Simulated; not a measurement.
## MnAu: the effect of starting spin order

MnAu:

```
Au Mn
1.0
     3.20776    0.00000    0.00000
     0.00000    3.20776    0.00000
     0.00000    0.00000    3.20776
Au Mn
1 1
Cartesian
  0.0000 0.0000 0.0000
  1.6039 1.6039 1.6039
```

The cell comes from a database or a generator and needn't be the stable form of this composition.

Alike in all runs:

```yaml
Program: an electronic-structure code
Task: single point
Functional: PBE
Potentials_or_basis: built-in PAW
Cutoff: "420 eV (not typed: the program's choice for these potentials)"
k_mesh: 8 × 8 × 8
Occupations: fermi-dirac, width 0.05 eV
```

Q: One run gave: energy over the lowest run 785.9 meV/atom; pressure -17.6 GPa; final net moment 0.00 μB; final largest site moment 0.00 μB. Which starting spin order did it use?
A. spin off
B. random
C. fm

A: A.

```tsv
starting spin order	spin	starting moments	energy over the lowest run (meV/atom)	pressure (GPa)	final net moment (μB)	final largest site moment (μB)
spin off	no spin polarisation	-	785.9	-17.6	0.00	0.00
fm	collinear spin, ferromagnetic start	[0.0, 4.0] μB	0.0	0.6	4.06	3.90
random	collinear spin, random start	[0.0, 3.63] μB	0.0	0.6	4.06	3.90
```

Cost: 3 timed runs behind this (PBE single point; inputs of 2 atoms) needed 1.9 to 5.6 s of wall time each, on 2 threads of Arm Neoverse N1. Launch command: `dft run input.yaml --threads 2 --pin off --max-ram 5632MiB --backend cpu --events-out ev --progress --plain --runs-dir out`. The hosts were shared, so the times are rough. The program was a development build.
